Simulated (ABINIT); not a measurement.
The system is TePt.

```xyz
4
Lattice="1.9816 1.1441 6.6610 -1.9816 1.1441 6.6610 0.0000 -2.2881 6.6610" Properties=species:S:1:pos:R:3 pbc="T T T"
Pt    0.0000    0.0000    2.5911
Pt    0.0000    0.0000   17.3920
Te    0.0000    0.0000    8.0332
Te    0.0000    0.0000   11.9499
```

Base run:

* Program: ABINIT 10.8.3 (patched build)
* Functional: PBE
* Potentials or basis: JTH PAW PBE v2.0
* Cutoff: 435 eV
* k mesh: 8 × 8 × 8
* Occupations: fermi-dirac, width 0.05 eV
* Spin: no spin polarisation
* Hubbard terms: Pt d U = 8 eV

Its results: band gap on the k mesh none (metal or under the smearing width); pressure 4.4 GPa; largest force 0.660 eV/Å.

**Question.** The run is repeated on the same cell with these changes: hubbard terms from Pt d U = 8 eV to Pt d U = 6 eV. What comes out?

**Answer.** Band gap on the k mesh none (metal or under the smearing width); pressure 4.9 GPa; largest force 0.592 eV/Å.

Caveats: U without spin polarisation on a metal has little footing; the U is typed as a test and isn't derived for this compound.

Of two timed runs behind this (PBE+U single point; inputs of 4 atoms), the shorter took 5.6 min of wall time and the longer 6.4 min, on one thread of Arm Neoverse V1. Launch command: `abinit run.abi > log 2>&1`. The hosts were shared with other jobs.
